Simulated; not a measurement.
Fe:

```
Fe
1.0
    -1.44300    1.44300    1.44300
     1.44300   -1.44300    1.44300
     1.44300    1.44300   -1.44300
Fe
1
Direct
  0.00000 0.00000 0.00000
```

Base run:

| Item | Value |
| --- | --- |
| Program | unnamed code |
| Functional | PBEsol |
| Potentials or basis | built-in PAW |
| Cutoff | 420 eV (not typed: the program's choice for these potentials) |
| k mesh | 11 × 11 × 11 |
| Occupations | fermi-dirac, width 0.05 eV |
| Spin | collinear spin, ferromagnetic start |
| Starting moments | [4.5] μB |
| Fixed moment | 4.5 μB |

Its results: pressure 76.0 GPa; site moments Fe +4.01 μB.

**Question.** The run is repeated on the same cell with these changes: fixed moment from 4.5 μB to 3.8 μB; moments at the start from [4.5] to [3.8]. What comes out?

**Answer.** Pressure 31.9 GPa; site moments Fe +3.52 μB.

Caveats: the pressure on the cell as given is tens of GPa; the total moment is fixed, so each spin has its own Fermi level; the PAW data sets come from PBE, with cores solved anew for the run's functional, which leaves a small shift of forces and pressure; the thresholds are loose for stress.

Timing: of two timed runs behind this (PBEsol single point), the shorter needed 0.96 s of wall time and the longer 1 s, on 2 threads of Arm Neoverse V1. The hosts were shared, so the times are rough. The program was a development build.
